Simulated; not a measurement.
## Ti$_{2}$Sn: how the axes shrink under pressure

Ti$_{2}$Sn, P6_3/mmc, a = 4.730 Å, c = 5.618 Å. The structure is a COD entry; whether it is the stable form wasn't checked. The program: r2SCAN, PAW, 500 eV, Γ-centred 12×12×6 mesh on 6 atoms, Gaussian smearing 0.10 eV; no spin polarisation. Cell and atoms are relaxed at each pressure, and no other structure is tried, so the rows at high pressure may lie past a change of phase. y = 100 ln(c/c0) with c0 = 5.6176 Å, so nearly a change in per cent. The pressures are the targets, met within 0.02 GPa.

| P (GPa) | y | 100 ln(a/a0) |
| --- | --- | --- |
| -1.0 | ? | ? |
| 0.0 | 0.00 | 0.00 |
| 1.0 | -0.29 | -0.26 |
| 4.0 | -1.08 | -0.99 |
| 12.0 | -2.91 | -2.66 |
| 25.0 | -5.23 | -4.84 |
| 50.0 | -8.63 | -7.95 |
| 90.0 | -12.62 | -11.43 |

Q: Fit y = c1 P + c2 P² to the other rows, give the linear compressibility along c, and predict the missing y.

A: Least squares on the rows shown. y = −0.2278 P + 0.0009827 P². The linear compressibility along c is −c1/100 = 2.28 per TPa, against 2.12 along a from the same fit to the last column (its missing entry is 0.27): the crystal is about as stiff along both at low pressure. The runs next to zero pressure give 2.89 and 2.64, so a parabola over the whole range misstates the start. With a term in P³ added, the coefficient of P becomes -0.2666, 17 % more, which shows how far this figure hangs on the form. At P = -1.0 the fit asked for gives 0.23. The run gave 0.29, so the fit is 0.06 too low, within the rms miss on the fitted rows (0.21): the form describes this series only roughly.

The mesh isn't the same in all rows (12×12×6, 12×12×8).

Run times: 8 of the runs behind this (inputs of 6 atoms) needed 3.1 to 5.5 min of wall time each (median 3.7 min), on one thread of Arm Neoverse V1 or Arm Neoverse V2. For example: r2SCAN cell relaxation, 4.6 min. Launch command: `dft run input.yaml --threads 1 --pin off --max-ram 2560MiB --backend cpu --events-out ev --progress --plain --runs-dir out`. The hosts were shared, so the times are rough. The program was a development build.
